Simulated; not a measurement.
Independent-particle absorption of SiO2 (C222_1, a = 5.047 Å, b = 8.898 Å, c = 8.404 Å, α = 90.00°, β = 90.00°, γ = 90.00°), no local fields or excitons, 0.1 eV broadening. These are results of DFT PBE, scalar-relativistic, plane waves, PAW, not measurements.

Settings: cutoff 420 eV, Γ-centred mesh 6×4×6 on the computed 12-atom cell, Gaussian smearing of 0.02 eV; no spin polarisation. The spectrum is summed on a 9×6×9 mesh.

```
CELL_PARAMETERS angstrom
5.04701 0.00000 -0.02354
0.00000 8.40414 0.00000
-2.50301 0.00000 4.46072
ATOMIC_POSITIONS crystal
Si 0.59370 0.93855 0.32892
Si 0.40630 0.43855 0.67108
Si 0.26458 0.06395 0.67074
Si 0.73542 0.56395 0.32926
O 0.90389 0.04064 0.43480
O 0.09611 0.54064 0.56520
O 0.33563 0.00117 0.99977
O 0.53112 0.46194 0.43524
O 0.34314 0.25125 0.68639
O 0.66437 0.50117 0.00023
O 0.46888 0.96194 0.56476
O 0.65686 0.75125 0.31361
```

```csv
photon energy (eV),"ε2,zz"
0.0,0.00
0.4,0.00
0.8,0.00
1.2,0.00
1.6,0.00
2.0,0.00
2.4,0.00
2.8,0.00
3.2,0.00
3.6,0.00
4.0,0.00
4.4,0.00
4.8,0.00
5.2,0.00
5.6,0.00
6.0,0.00
6.4,0.01
6.8,0.03
7.2,0.07
7.6,0.49
8.0,0.74
8.4,1.05
8.8,1.29
9.2,2.06
9.6,2.45
10.0,3.35
10.4,2.00
10.8,1.71
11.2,2.45
11.6,2.63
12.0,2.13
12.4,1.54
12.8,1.50
13.2,1.69
13.6,1.42
14.0,1.69
```

The strongest peak lies near 10.0 eV. ε∞ (xx, yy, zz) = 2.3, 2.3, 2.3.

This form isn't the usual stable structure of the compound.

Cost: 1 run of about 13 core-minutes, on Intel Xeon (Ice Lake) (shared hosts).